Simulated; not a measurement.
Ti3In, 4 atoms in the cell. Symmetry: I4/mmm, No. 139, tetragonal system. Conventional cell: a = 4.089 Å, b = 4.089 Å, c = 8.735 Å, α = 90.00°, β = 90.00°, γ = 90.00°. In (site symmetry 4/mmm) has 12 Ti at 2.89 to 2.99 Å as nearest neighbours. Ti (site symmetry 4/mmm) is surrounded by 4 In at 2.89 Å and 8 Ti at 2.99 Å. Around Ti (site symmetry -4m2) lie 8 Ti at 2.89 to 2.99 Å and 4 In at 2.99 Å. The cell comes from a database or a generator and needn't be the stable form of this composition.

- Program: an electronic-structure code
- Task: relaxation of cell and atoms
- Functional: PBEsol
- Potentials or basis: PseudoDojo stringent (PBEsol files)
- Cutoff: 1143 eV
- Density cutoff: 4572 eV
- k mesh: 9 × 9 × 9
- Occupations: fermi-dirac, width 0.05 eV
- Spin: no spin polarisation

Potentials or basis: PseudoDojo stringent (PBEsol files).

Launch:

```console
$ dft run input.yaml --threads 2 --pin off --max-ram 5632MiB --backend cpu --events-out ev --progress --plain --runs-dir out
```

Hardware: 2 threads of Arm Neoverse V1 (shared host).

Task: How long does it take, and how much memory?

Result: Wall time 2.1 min on 2 threads of Arm Neoverse V1, with other jobs on the host, peak memory 0.86 GiB. Counts: scf iterations 43, plane waves 6143, k points 75, bands 35, ion steps 6.
